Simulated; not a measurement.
Input and command of a calculation (plane waves; scalar-relativistic PAW potentials unless the input names others):

```yaml
crystal:
  lattice:
    - [4.0587021173, -4.0587021173, 0.0]
    - [4.0629065606, 4.0629065606, 0.0]
    - [0.0, 0.0, 5.8032675918]
  atoms:
    - { symbol: In, position: [0.0, -0.0066894552, 0.5] }
    - { symbol: In, position: [0.5, 0.5066894552, 0.5] }
    - { symbol: Ga, position: [0.0, 0.5106375018, 0.0] }
    - { symbol: Ga, position: [0.5, -0.0106375018, 0.0] }
    - { symbol: As, position: [0.25, 0.25, 0.7715306276] }
    - { symbol: P, position: [0.75, 0.75, 0.7697554065] }
    - { symbol: As, position: [0.75, 0.25, 0.2284693724] }
    - { symbol: P, position: [0.25, 0.75, 0.2302445935] }
basis:
  ecutwfc: 420
kpoints:
  mp_grid: { grid: [6, 6, 6] }
hamiltonian:
  xc: pbesol
scf:
  occupations: { method: gaussian, width: 0.1 }
  max_iter: 75
output:
  forces: true
  eigenvalues: true
  stress: true
total_charge: -6
```

```bash
dft run input.yaml --threads 1 --pin off --max-ram 2560MiB --backend cpu --events-out ev --progress --plain --runs-dir out
```

Abridged log:
```
Pseudopotentials: kind: paw
Pseudopotential: In, paw, valence charge 13, recommended cutoff 420 eV (normal)
Pseudopotential: Ga, paw, valence charge 13, recommended cutoff 420 eV (normal)
Pseudopotential: As, paw, valence charge 15, recommended cutoff 420 eV (normal)
Pseudopotential: P, paw, valence charge 5, recommended cutoff 420 eV (normal)
Functional definition: PBEsol
Crystal: 8 atoms, lattice volume = 191.393 Å³
Basis set: ecut = 420 eV, 3759 PW (Γ), exchange–correlation on 80×80×80 points (8 copies of the dense FFT grid, shifted against one another)
Bands: 59, of which v1, the nominal top of the filled ones, is band 49 counted from 1 (48 counted from 0)
Symmetry: 4 space group operations
Space group: P2221 (ITA 17), of the structure as read, at distance tolerance 5.8e-5 Å
k-points: 64 of 216 (time reversal used)
Initial density: superposition of atomic densities (neutral atoms scaled as one to the charged cell's electrons: chi_scale 0, normalization atom), corrected by the library's trained network
Initial wavefunctions: pseudopotential atomic-orbital guess
Functional: x = pbesol(κ = 0.804, μ = 0.12345679), c = pbesol(β = 0.046)
SCF iter   1: F=—  HF=-29632.893093 eV  |F-HF|=—  |Δ(HF+E_count)|=         —  Δρ=2.73e-1  dr2=1.39e2  ethr=1.77e-3  ⟨swp⟩=9.7  Hψ=19137  notcnv=0
SCF iter   2: F=—  HF=-29610.237411 eV  |F-HF|=—  |Δ(HF+E_count)|=    2.27e1  Δρ=1.82e-1  dr2=3.73e1  ethr=1.77e-3  ⟨swp⟩=6.3  Hψ=17560  notcnv=0  defer=198
SCF iter   3: F=—  HF=-29589.878928 eV  |F-HF|=—  |Δ(HF+E_count)|=    2.04e1  Δρ=2.94e-2  dr2=3.12e0  ethr=1.77e-3  ⟨swp⟩=5.4  Hψ=12682  notcnv=0  defer=164
SCF iter   4: F=—  HF=-29589.385484 eV  |F-HF|=—  |Δ(HF+E_count)|=   4.93e-1  Δρ=1.53e-2  dr2=4.67e-1  ethr=1.77e-3  ⟨swp⟩=3.7  Hψ=7831  notcnv=0  defer=199
SCF iter   5: F=—  HF=-29589.362695 eV  |F-HF|=—  |Δ(HF+E_count)|=   2.28e-2  Δρ=6.73e-3  dr2=1.47e-1  ethr=4.77e-4  ⟨swp⟩=3.2  Hψ=7575  notcnv=0  defer=175
SCF iter   6: F=—  HF=-29589.318597 eV  |F-HF|=—  |Δ(HF+E_count)|=   4.41e-2  Δρ=1.79e-3  dr2=5.64e-3  ethr=1.50e-4  ⟨swp⟩=2.8  Hψ=6908  notcnv=0  defer=176
SCF iter   7: F=—  HF=-29589.318517 eV  |F-HF|=—  |Δ(HF+E_count)|=   7.92e-5  Δρ=8.24e-4  dr2=1.10e-3  ethr=5.75e-6  ⟨swp⟩=3.0  Hψ=6449  notcnv=0  defer=174
SCF iter   8: F=—  HF=-29589.317846 eV  |F-HF|=—  |Δ(HF+E_count)|=   6.71e-4  Δρ=2.28e-4  dr2=8.63e-5  ethr=1.12e-6  ⟨swp⟩=2.4  Hψ=6338  notcnv=0  defer=174
SCF iter   9: F=—  HF=-29589.317834 eV  |F-HF|=—  |Δ(HF+E_count)|=   1.25e-5  Δρ=5.58e-5  dr2=5.95e-6  ethr=8.81e-8  ⟨swp⟩=2.5  Hψ=6451  notcnv=0  defer=174
SCF iter  10: F=—  HF=-29589.317833 eV  |F-HF|=—  |Δ(HF+E_count)|=   8.01e-7  Δρ=8.24e-6  dr2=3.57e-7  ethr=6.07e-9  ⟨swp⟩=2.5  Hψ=5984  notcnv=0  defer=174
SCF iter  11: F=-29589.317833 eV  HF=-29589.317833 eV  |F-HF|=8.35e-8  |Δ(HF+E_count)|=   6.35e-8  Δρ=4.03e-6  dr2=4.66e-8  ethr=1.02e-10  ⟨swp⟩=17.6  Hψ=23220  notcnv=0
SCF 1 converged in 11 iterations: F = -29589.317833 eV  dr2 = 4.66e-8
SCF converged after 11 iterations
Free energy (F): -29589.317833 eV
Harris-Foulkes:  -29589.317833 eV  (|F-HF|=8.35e-8)
Internal energy: -29589.292641 eV  (E = F + TS)
E sigma→0 (E₀):  -29589.305237 eV
Entropy (-TS):   -0.025192 eV (-3.149 meV/atom)
Fermi energy:    9.664480 eV
--- Forces (eV/Å), atoms counted from 1 ---
  atom   1  In    -0.31001349    -0.31001349     0.00000000
  atom   2  In     0.31001349     0.31001349     0.00000000
  atom   3  Ga     0.39342435     0.39342435     0.00000000
  atom   4  Ga    -0.39342435    -0.39342435     0.00000000
  atom   5  As     0.00000000     0.00000000     0.64245518
  atom   6  P      0.00000000     0.00000000     0.73374527
  atom   7  As     0.00000000     0.00000000    -0.64245518
  atom   8  P      0.00000000     0.00000000    -0.73374527
--- Stress (GPa, compression-positive) ---
        2.251068       0.042140       0.000000
        0.042140       2.251068       0.000000
        0.000000       0.000000       3.313629
  P = ⅓ Tr σ = 2.6053 GPa (26.053 kbar)
```

Problem. What should be changed?

Solution. The fault is a net charge on a solid that should be neutral, 6 electrons a cell too many, offset by a uniform background, so that energy and pressure hang on that convention (total_charge: not typed → -6, the first being the value of the sound run). Setting it back cures it. The run converged all the same, with a total energy on another zero, pressure 2.61 GPa (with the neutralising background of the charged cell), largest force 0.734 eV/Å, no gap on the mesh, so convergence alone doesn't show that an input is right. A reference run on usual settings, whose relaxation ended at this geometry, converged, and the end of its own relaxation has pressure 0.04 GPa, largest force 0.013 eV/Å, gap on the mesh 0.33 eV.

It took 2.1 min on 1 thread of Arm Neoverse V1, on a shared host, peak memory 0.74 GiB.